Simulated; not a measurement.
# Ge3N4: the band gap up the ladder of functionals

One table from this session's results is given with a row withheld; the runs are named, their logs left out.

Program: an electronic-structure code. PAW datasets, plane waves. No spin polarisation and no zero-point or thermal motion.

### The system as given

The cell was relaxed beforehand with r2SCAN.

Space group P31c (No. 159), trigonal; a = 8.215 Å, c = 5.940 Å in the conventional setting, 12.40 Å³ an atom. Ge has 4 N at 1.82–1.84 Å; Ge has 4 N at 1.84–1.85 Å; N has 3 Ge at 1.82–1.84 Å; N has 3 Ge at 1.84–1.85 Å; N has 3 Ge at 1.83 Å.

Structure file:

Space group P31c (No. 159). a = 8.215 Å, b = 8.215 Å, c = 5.940 Å, α = 90.00°, β = 90.00°, γ = 120.00°
| atom | site | symmetry | x | y | z |
| --- | --- | --- | --- | --- | --- |
| Ge | 6c | 1 | 0.1674 | 0.2534 | 0.0234 |
| Ge | 6c | 1 | 0.4885 | 0.5708 | 0.7271 |
| N | 6c | 1 | 0.6803 | 0.9968 | 0.7699 |
| N | 6c | 1 | 0.6115 | 0.6563 | 0.9994 |
| N | 2a | 3.. | 0.0000 | 0.0000 | 0.0244 |
| N | 2b | 3.. | 0.6667 | 0.3333 | 0.1662 |

The first run:

input.yaml reads:

```yaml
crystal:
  lattice:
    - [8.2147628276, 0.0, 0.0]
    - [-4.1073814138, 7.1141932948, 0.0]
    - [0.0, 0.0, 5.9398641258]
  atoms:
    - { symbol: Ge, position: [0.1674432949, 0.2533721321, 0.0234186604] }
    - { symbol: Ge, position: [0.488516751, 0.5708225659, 0.7271392548] }
    - { symbol: Ge, position: [0.2533721321, 0.1674432949, 0.5234186604] }
    - { symbol: Ge, position: [0.0823058149, 0.511483249, 0.7271392548] }
    - { symbol: Ge, position: [0.9176941851, 0.4291774341, 0.2271392548] }
    - { symbol: Ge, position: [0.8325567051, 0.0859288371, 0.5234186604] }
    - { symbol: Ge, position: [0.7466278679, 0.9140711629, 0.0234186604] }
    - { symbol: Ge, position: [0.511483249, 0.0823058149, 0.2271392548] }
    - { symbol: Ge, position: [0.4291774341, 0.9176941851, 0.7271392548] }
    - { symbol: Ge, position: [0.9140711629, 0.7466278679, 0.5234186604] }
    - { symbol: Ge, position: [0.5708225659, 0.488516751, 0.2271392548] }
    - { symbol: Ge, position: [0.0859288371, 0.8325567051, 0.0234186604] }
    - { symbol: "N", position: [0.6803201517, 0.9968279912, 0.7698736901] }
    - { symbol: "N", position: [0.0031720088, 0.6834921605, 0.7698736901] }
    - { symbol: "N", position: [0.6115296717, 0.6562842322, 0.9993819884] }
    - { symbol: "N", position: [0.0447545605, 0.3884703283, 0.9993819884] }
    - { symbol: "N", position: [0.3196798483, 0.3165078395, 0.2698736901] }
    - { symbol: "N", position: [0.9552454395, 0.3437157678, 0.4993819884] }
    - { symbol: "N", position: [0.6834921605, 0.0031720088, 0.2698736901] }
    - { symbol: "N", position: [0.0, 0.0, 0.0243512085] }
    - { symbol: "N", position: [0.3437157678, 0.9552454395, 0.9993819884] }
    - { symbol: "N", position: [0.3165078395, 0.3196798483, 0.7698736901] }
    - { symbol: "N", position: [0.9968279912, 0.6803201517, 0.2698736901] }
    - { symbol: "N", position: [0.6562842322, 0.6115296717, 0.4993819884] }
    - { symbol: "N", position: [0.0, 0.0, 0.5243512085] }
    - { symbol: "N", position: [0.6666666667, 0.3333333333, 0.1662140203] }
    - { symbol: "N", position: [0.3884703283, 0.0447545605, 0.4993819884] }
    - { symbol: "N", position: [0.3333333333, 0.6666666667, 0.6662140203] }
kpoints:
  mp_grid: { grid: [6, 6, 4] }
  band_path:
    path:
      - [[0.0, 0.0, 0.0], [0.5, 6.258237802719e-17, -6.803983823694e-19], [0.3333333333333, 0.3333333333333, -6.803983823707e-19], [0.0, 0.0, 0.0], [4.52571546556e-35, 3.770733079364e-35, 0.5], [0.5, 6.258237802719e-17, 0.5], [0.3333333333333, 0.3333333333333, 0.5], [4.52571546556e-35, 3.770733079364e-35, 0.5]]
      - [[0.5, 6.258237802719e-17, 0.5], [0.5, 6.258237802719e-17, -6.803983823694e-19]]
      - [[0.3333333333333, 0.3333333333333, 0.5], [0.3333333333333, 0.3333333333333, -6.803983823707e-19], [0.3333333333333, 0.3333333333333, -0.5]]
    npoints: 10
hamiltonian:
  xc: pbe
scf:
  occupations: { method: fermi_dirac, width: 0.02 }
  n_extra_bands: 11
output:
  forces: true
  stress: true
  eigenvalues: true
  write_density: true
  write_potential: true
  elf: true
  volumetric_format: npy
```

Among the steps run: PBE band path; r2SCAN; HSE06 at the same geometry; Single point with PBE+SOC; Single point with PBE0.

One of the session's tables, all rows but one given; the rest of the session is left out.

```
  level  gap (eV)
    PBE      2.30
 r2SCAN         ?
  HSE06      3.80
PBE+SOC      2.30
   PBE0      4.52
```

Q: Estimate the row for r2SCAN from the others.

As computed: gap (eV): 2.77. In the column «gap (eV)» it lies between PBE+SOC (2.30) and HSE06 (3.80).

Meshes: PBE 6×6×4, r2SCAN 6×6×4, HSE06 3×3×4, PBE+SOC 6×6×4, PBE0 3×3×4

What this shows: PBE gives the least gap, 2.30 eV, and PBE0 the largest, 4.52 eV. Against HSE06, PBE is short by 1.50 eV, at 61 % of it, and r2SCAN 73 %. PBE0 lies 0.72 eV above HSE06, which differs from it by screening the long-range exchange.

Limits of these values: Warnings in the runs' records: stress scf threshold loose, stress exchange threshold loose.

Timing: 5 timed runs behind this (inputs of 28 atoms) took 5.9 s to 3.3 min of wall time each (median 15 s), on one NVIDIA H100 GPU, with 4 threads of AMD EPYC 7R13 (Zen 3). For example: r2SCAN single point, 5.9 s; PBE band structure, 8.2 s; HSE06 single point, 2.7 min; PBE0 single point, 3.3 min. This isn't a like-for-like benchmark. The hosts were shared, so the times are rough. The program was a development build.
